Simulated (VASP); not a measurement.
# Be8H15O16 (a cell with a defect) in VASP: further runs, part 2 of 2

VASP 6.6.1. Earlier steps stand in the parts before.

### 3 Single point, PBEsol

INCAR reads:

```
SYSTEM = Be8H15O16
ALGO     = Fast           ! electronic algorithm
EDIFF    = 1E-6           ! SCF threshold, eV
ENCUT    = 520            ! plane-wave cutoff, eV
GGA      = PS             ! functional
ISIF     = 2              ! what is computed and relaxed
ISMEAR   = -1             ! smearing method
LASPH    = .True.         ! aspherical terms in the spheres
LCHARG   = .True.         ! write CHGCAR
LELF     = .True.         ! ELF
LREAL    = Auto         
LVHAR    = .True.       
LWAVE    = .False.        ! write WAVECAR
NBANDS   = 88             ! bands
NELECT   = 128.0        
NELM     = 100            ! most SCF steps
PREC     = Accurate       ! precision mode
SIGMA    = 0.05           ! smearing width, eV
```

KPOINTS reads:

```
k-points
0
Gamma
  2 2 2
  0 0 0
```

POSCAR reads:

```
Be8H15O16
1.0
   -4.5098960000     -4.6574550000      0.0000000000
    4.5098960000     -4.6574550000      0.0000000000
    0.0000000000      0.0000000000      7.0281110000
Be H O
8 15 16
Direct
    0.8933208591      0.9258271520      0.8329549718
    0.8778706433      0.4096780287      0.3542915017
    0.1203314926      0.5054179779      0.0981913917
    0.1419869993      0.1935181210      0.6485241909
    0.4663757583      0.4043787632      0.8934406414
    0.3477291327      0.8345474540      0.4143503140
    0.5980393449      0.1081832595      0.1790523798
    0.6293840869      0.6520453633      0.6269536722
    0.8474810335      0.5309327140      0.8339794292
    0.8850095656      0.7326335463      0.4374432902
    0.9611542333      0.1413792319      0.0945915624
    0.3901999279      0.5191164262      0.5083442763
    0.7337858709      0.2956604684      0.6260999577
    0.0888469482      0.8688649353      0.1551199177
    0.2405168568      0.1477209254      0.3692741905
    0.1092555282      0.4853395887      0.7673470154
    0.3757054156      0.0649000223      0.9681691140
    0.3316864052      0.6777919473     -0.0108706308
    0.9092235055      0.1411570135      0.4344695182
    0.1358570983      0.8203518184      0.7568178704
    0.5655040219      0.3762978850      0.1826379805
    0.5728664776      0.7965079984      0.2461258793
    0.6163207260      0.9960190605      0.7916636490
    0.8038348367      0.6218794214      0.4496229499
    0.9537972454      0.6309738366      0.9073277300
    0.8972129335      0.2563999302      0.5304270237
    0.4005452266      0.5507038998      0.0622784700
    0.6676590744      0.4502261225      0.7565475275
    0.1515954228      0.7486601889      0.2272161040
    0.0280470355      0.3272113621      0.2165873590
    0.2206257545      0.3838889429      0.7725831308
    0.2319976194      0.0636788821      0.4751632409
    0.4749648519      0.1831842875      0.9735332865
    0.3988578697      0.6521453069      0.5751474329
    0.8281903904      0.0554896452      0.0423869230
    0.0983037831      0.9780136478      0.7819028470
    0.6211205668      0.3115347138      0.2853398303
    0.4818406482      0.8904753484      0.2378021633
    0.6882239303      0.8905567557      0.7054384884
```

Potentials or basis: VASP PAW PBE potentials, release 64 (Be, H, O).

On the command line:

```console
$ cat potpaw_PBE.64/Be/POTCAR potpaw_PBE.64/H/POTCAR potpaw_PBE.64/O/POTCAR > POTCAR
$ mpirun -np 1 vasp_std > vasp.out
```

Run time: 6.1 min. Hardware: 1 thread of AMD EPYC 7R43 (Zen 3), shared host; peak memory 0.39 GiB.

The run converged. Its results:

```yaml
Free_energy: -220.6054 eV
Largest_force: 11.995 eV/Å
Band_gap_on_the_k_mesh: 3.33 eV, indirect (least direct gap 3.39 eV)
```

Forces on the atoms (eV/Å):
```
Be    1.176   3.507   3.506
Be    2.019   0.992   0.095
Be    1.607  -1.073   0.230
Be   -0.448   0.939   0.647
Be    0.283   0.579  -1.608
Be    2.182   1.459  -0.944
Be   -1.790   0.141  -2.439
Be   -1.073  -1.467   0.559
H     0.336  -0.849   1.229
H     0.347  -4.165  -0.833
H     1.435   2.007  -0.423
H     0.277   0.244   0.262
H     0.361  -1.815   0.931
H    -0.671   0.685   0.739
H     1.350  -1.427  -2.868
H     1.746  -0.610   0.559
H     1.015  -1.652  -0.333
H    -2.250  -0.039   1.856
H     0.240   0.103   1.038
H     1.490  -1.544   0.027
H     3.681  -1.129  -3.078
H   -11.994   0.086  -0.100
H    -0.181   0.844  -0.689
O     0.226   3.735   0.518
O    -0.617  -0.450  -0.207
O    -0.919   1.385   1.446
O     2.158   0.307  -2.624
O    -0.466   1.809  -0.910
O     1.214   1.168   0.837
O    -1.170  -2.228  -1.762
O    -3.033   1.302  -1.368
O    -2.233   0.697   2.293
O    -1.912   3.198   0.846
O     1.835  -0.475  -2.387
O    -1.435  -1.006   0.408
O    -2.942  -1.531  -0.998
O    -2.876   0.017   4.550
O    10.581  -3.135   0.210
O     0.450  -0.609   0.784
```

Levels at points of the mesh, in eV from the valence-band top:
```tsv
k point	band 62	band 63	band 64	band 65	band 66	band 67
(0.00, 0.00, 0.00)	-0.62	-0.26	-0.06	3.33	5.52	5.94
(0.50, 0.00, 0.00)	-0.73	-0.31	-0.08	4.40	4.73	5.82
(0.00, 0.50, 0.00)	-0.61	-0.34	-0.08	4.40	4.82	5.92
(0.50, 0.50, 0.00)	-0.64	-0.34	-0.01	4.79	5.23	5.64
(0.00, 0.00, 0.50)	-0.65	-0.27	-0.07	4.36	4.52	5.92
(0.50, 0.00, 0.50)	-0.68	-0.31	-0.04	4.77	5.08	5.36
(0.00, 0.50, 0.50)	-0.58	-0.32	-0.10	4.84	5.12	5.53
(0.50, 0.50, 0.50)	-0.58	-0.34	0.00	5.10	5.45	5.82
```

Caveat: the k mesh is coarse (spacing up to 0.48 Å⁻¹), so the values aren't converged; the cell carries a net charge on a neutralising background, which shifts energy and pressure; the cell is charged against a uniform background, so pressure and absolute levels hang on convention; the PAW data sets were made with another functional, which shifts forces and pressure a little.

### 4 Single point, PBEsol

INCAR reads:

```
SYSTEM = Be8H15O16
PREC = Accurate
ENCUT = 520
EDIFF = 1E-6
ISMEAR = -1
SIGMA = 0.05
LREAL = Auto
LASPH = .TRUE.
NELM = 80
ALGO = Fast
ISIF = 2
LWAVE = .FALSE.
LCHARG = .FALSE.
GGA = PS
NBANDS = 88
NELECT = 128.0
```

KPOINTS reads:

```
Automatic mesh
0
G
  2 2 2
  0 0 0
```

POSCAR reads:

```
Be8H15O16
1.0
   -4.5098960000     -4.6574550000      0.0000000000
    4.5098960000     -4.6574550000      0.0000000000
    0.0000000000      0.0000000000      7.0281110000
Be H O
8 15 16
Direct
    0.8718342327      0.9093960744      0.8629772637
    0.8847588467      0.4188500985      0.3584889311
    0.1041706567      0.5084815321      0.1230629397
    0.1143524969      0.1612271920      0.6423632182
    0.4867092465      0.4023170565      0.8978657281
    0.3277679134      0.8277129232      0.4091141987
    0.6052726524      0.0904935976      0.1252114544
    0.6509614210      0.6547087358      0.6453654474
    0.8796187186      0.4955743858      0.8609710347
    0.8387314919      0.7322767089      0.3458112713
    0.9277343722      0.1249220679      0.1144546522
    0.3989959891      0.5175131345      0.5419948547
    0.7826975040      0.3689185610      0.6687714522
    0.0497239566      0.8428021118      0.2629725114
    0.2032994763      0.1442293780      0.3627575034
    0.1724070949      0.5068050500      0.7380503808
    0.3176196069      0.1400767101      1.0111963229
    0.3905505042      0.7067440483      0.1210140250
    0.8122016316      0.1644261619      0.4956666165
    0.1277651306      0.8425931444      0.6952508291
    0.5614144717      0.4406134599      0.2646799403
    0.5943694056      0.7895623768      0.2601979394
    0.5699124508      1.0125612392      0.7020663163
    0.8084083525      0.6379609630      0.4397483193
    0.9688067684      0.6167587389      0.8927861270
    0.9000082882      0.2670668634      0.5439299408
    0.4005976078      0.5488050166      0.0671304138
    0.6527003497      0.4572191235      0.7554092415
    0.1480843283      0.7431534829      0.2372045632
    0.0263845505      0.3234202249      0.2079506143
    0.2216218883      0.3748626725      0.7517809551
    0.2590681187      0.0808600181      0.4639368957
    0.4628255858      0.1471642047      0.9817574025
    0.3802916782      0.6663958367      0.5672078884
    0.8134380048      0.0489857868      0.0359840646
    0.1151790475      0.9834252332      0.7796262751
    0.6309044499      0.3210746889      0.3045199485
    0.4956590227      0.8899474941      0.2425829643
    0.6878700402      0.9071212158      0.7004442588
```

On the command line:

```console
$ cat potpaw_PBE.64/Be/POTCAR potpaw_PBE.64/H/POTCAR potpaw_PBE.64/O/POTCAR > POTCAR
$ mpirun -np 1 vasp_std > vasp.out
```

It took 6 min on 1 thread of AMD EPYC 7R43 (Zen 3), shared host; peak memory 0.4 GiB.

Results (log left out):

```yaml
Free_energy: -221.7760 eV
Largest_force: 6.629 eV/Å
Band_gap_on_the_k_mesh: 3.38 eV, direct
```

Forces on the atoms (eV/Å):
```
Be  -1.239 -0.202 -0.360
Be   0.493  2.800  0.167
Be   0.514 -3.604 -2.571
Be   0.581 -3.004 -0.416
Be   1.431  2.401  0.735
Be   1.349 -0.564 -1.315
Be  -0.173 -0.400  3.754
Be   2.614 -1.385 -1.698
H    0.765 -1.545  0.579
H    1.146 -1.965 -1.289
H    0.807  0.313 -0.930
H    0.525  0.721 -0.062
H    0.483  1.181  0.250
H    3.880  0.040  0.196
H    3.481 -0.793 -4.974
H    3.727 -1.329 -0.148
H    0.296  0.379 -0.298
H   -2.082  1.393 -1.810
H    0.159  1.623 -0.251
H    1.526 -2.060  2.120
H    2.750  0.047 -1.537
H   -4.434 -0.107  0.456
H   -1.431  0.162  0.484
O   -1.049  1.889  2.281
O    1.008 -0.195  1.502
O   -0.559 -1.274  2.057
O    1.384 -0.310  0.349
O   -1.985 -0.179 -0.641
O   -3.140  0.668  0.641
O   -0.715 -0.051  0.042
O   -5.876  2.451  0.045
O   -3.914  1.926  4.992
O    3.072 -0.383 -3.110
O   -0.473 -1.702 -0.378
O   -2.008 -1.443  1.076
O   -1.637  4.421 -0.702
O   -4.140  0.665  0.560
O    2.992 -0.886 -0.105
O   -0.127  0.301  0.310
```

Levels at points of the mesh, in eV from the valence-band top:
```
           k point  band 60  band 61  band 62  band 63  band 64  band 65  band 66  band 67  band 68  band 69
(0.00, 0.00, 0.00)    -1.22    -0.95    -0.55    -0.38     0.00     3.38     5.61     6.28     6.41     6.79
(0.50, 0.00, 0.00)    -1.21    -0.97    -0.61    -0.49    -0.08     4.24     5.25     6.00     6.46     6.86
(0.00, 0.50, 0.00)    -1.22    -0.96    -0.57    -0.38    -0.03     4.34     5.20     5.94     6.54     6.75
(0.50, 0.50, 0.00)    -1.14    -0.91    -0.61    -0.48    -0.12     4.68     5.53     5.87     6.21     6.44
(0.00, 0.00, 0.50)    -1.22    -0.94    -0.61    -0.49    -0.02     4.15     4.88     6.24     6.43     6.85
(0.50, 0.00, 0.50)    -1.15    -1.03    -0.57    -0.38    -0.10     4.56     5.43     5.78     6.13     6.56
(0.00, 0.50, 0.50)    -1.09    -0.92    -0.63    -0.49    -0.03     4.61     5.48     5.78     6.15     6.77
(0.50, 0.50, 0.50)    -1.12    -0.94    -0.57    -0.41    -0.13     4.87     5.77     5.92     6.30     6.79
```

Caveat: the k mesh is coarse (spacing up to 0.48 Å⁻¹), so the values aren't converged; the cell carries a net charge on a neutralising background, which shifts energy and pressure; the cell is charged against a uniform background, so pressure and absolute levels hang on convention; the PAW data sets were made with another functional, which shifts forces and pressure a little. Expect the measured gap to be larger: semilocal functionals such as PBEsol lack the derivative discontinuity.
